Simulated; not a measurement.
Molecular dynamics on a 2×2×1 supercell (16 atoms) of CuTe (Pmmn), relaxed with r2SCAN+rVV10. Forces come from PBEsol: Langevin thermostat and barostat (NPT), 300 K, steps of 2 fs. Classical nuclei, no spin polarisation; a few dozen steps show the first response, not equilibrium.

```yaml
crystal:
  lattice:
    - [6.2968501187, 0.0, 0.0]
    - [0.0, 7.9880778266, 0.0]
    - [0.0, 0.0, 7.1697918277]
  atoms:
    - { symbol: Cu, position: [0.0, 0.25, 0.4599832837] }
    - { symbol: Cu, position: [0.25, 0.0, 0.5400167163] }
    - { symbol: Te, position: [0.0, 0.0, 0.2295536635] }
    - { symbol: Te, position: [0.25, 0.25, 0.7704463365] }
    - { symbol: Cu, position: [0.0, 0.75, 0.4599832837] }
    - { symbol: Cu, position: [0.25, 0.5, 0.5400167163] }
    - { symbol: Te, position: [0.0, 0.5, 0.2295536635] }
    - { symbol: Te, position: [0.25, 0.75, 0.7704463365] }
    - { symbol: Cu, position: [0.5, 0.25, 0.4599832837] }
    - { symbol: Cu, position: [0.75, 0.0, 0.5400167163] }
    - { symbol: Te, position: [0.5, 0.0, 0.2295536635] }
    - { symbol: Te, position: [0.75, 0.25, 0.7704463365] }
    - { symbol: Cu, position: [0.5, 0.75, 0.4599832837] }
    - { symbol: Cu, position: [0.75, 0.5, 0.5400167163] }
    - { symbol: Te, position: [0.5, 0.5, 0.2295536635] }
    - { symbol: Te, position: [0.75, 0.75, 0.7704463365] }
kpoints:
  mp_grid: { grid: [2, 2, 2] }
hamiltonian:
  xc: pbesol
scf:
  occupations: { method: fermi_dirac, width: 0.026 }
md:
  ensemble: npt_langevin
  temperature: 300
  timestep: 2.0
  n_steps: 30
  initial_velocities: maxwell_boltzmann
  seed: 744
```

Command: `dft run input.yaml --threads 4 --pin off --max-ram 3686MiB --backend cpu --events-out ev --progress --plain --runs-dir out`.

```csv
step,t (fs),T (K),free energy F from step 0 (meV/atom),kinetic energy (meV/atom),pressure (GPa),volume (Å³/atom),largest force (eV/Å)
0,0,281,0.0,36.4,-0.50,22.54,0.38
1,2,276,0.4,35.6,-0.54,22.54,0.43
2,4,265,1.0,34.2,-0.55,22.52,0.47
3,6,254,1.6,32.9,-0.54,22.51,0.51
4,8,262,2.3,33.8,-0.50,22.49,0.55
5,10,246,3.2,31.7,-0.44,22.47,0.57
6,12,230,4.2,29.7,-0.38,22.44,0.59
7,14,207,5.3,26.7,-0.32,22.41,0.60
8,16,211,6.4,27.2,-0.25,22.39,0.63
9,18,207,7.6,26.7,-0.18,22.36,0.65
10,20,205,8.8,26.5,-0.13,22.34,0.67
11,22,194,9.8,25.1,-0.10,22.34,0.72
12,24,187,10.9,24.2,-0.10,22.34,0.76
13,26,176,11.9,22.7,-0.12,22.35,0.80
14,28,154,13.0,20.0,-0.20,22.37,0.84
15,30,144,14.0,18.6,-0.28,22.40,0.88
16,32,140,14.9,18.2,-0.35,22.42,0.90
17,34,149,15.6,19.3,-0.42,22.44,0.90
18,36,148,16.2,19.1,-0.49,22.46,0.88
19,38,160,16.6,20.7,-0.54,22.47,0.85
20,40,148,17.0,19.1,-0.60,22.49,0.82
21,42,155,17.4,20.0,-0.65,22.51,0.84
22,44,170,17.7,22.0,-0.67,22.53,0.85
23,46,158,17.8,20.4,-0.69,22.53,0.86
24,48,150,17.9,19.3,-0.69,22.54,0.87
25,50,181,17.9,23.3,-0.67,22.54,0.88
26,52,190,18.0,24.5,-0.67,22.55,0.90
27,54,194,18.1,25.0,-0.68,22.56,0.91
28,56,189,18.3,24.4,-0.67,22.56,0.92
29,58,202,18.4,26.2,-0.64,22.57,0.92
30,60,232,18.6,30.0,-0.59,22.57,0.92
```

The temperature starts at 281 K, is lowest at step 16 (140 K, 32 fs) and ends at 232 K. The thermostat hasn't had time to restore it. The atoms start on their lattice sites with kinetic energy alone, so much of it first passes into potential energy.

Positions (Å) and forces (eV/Å) at step 30:
```
cell (Å): 6.300 0.000 0.000; 0.000 7.992 0.000; 0.000 0.000 7.173
Cu   0.038   2.042   3.260     0.110   0.213  -0.065
Cu   1.480   0.041   3.918     0.043  -0.098  -0.241
Te  -0.019   0.011   1.629    -0.015  -0.198   0.494
Te   1.543   2.010   5.565     0.180   0.102  -0.434
Cu   0.074   5.907   3.415    -0.092   0.141  -0.580
Cu   1.698   4.014   3.904    -0.124  -0.277  -0.055
Te  -0.058   4.025   1.583     0.129  -0.040   0.915
Te   1.493   6.025   5.559     0.463  -0.094  -0.080
Cu   3.132   1.964   3.306    -0.054  -0.240   0.359
Cu   4.924  -0.033   3.897    -0.236  -0.051  -0.188
Te   3.166  -0.011   1.660     0.059  -0.017   0.451
Te   4.788   1.991   5.448    -0.201  -0.059   0.115
Cu   3.016   6.037   3.323     0.187  -0.098  -0.055
Cu   4.630   4.052   3.982    -0.048  -0.125  -0.459
Te   3.205   3.857   1.666    -0.144   0.699   0.197
Te   4.713   6.009   5.575    -0.258   0.142  -0.373
```

Where bands overlap the cell is a metal at that level, and these k meshes limit energies, forces and stress. Overlaps of a few tenths of an eV in semilocal functionals can be an artefact that a hybrid or GW lifts.

The PBEsol dynamics run behind this (16 atoms in its input) needed 6.8 min on 4 threads (processor not recorded). The program was a development build.
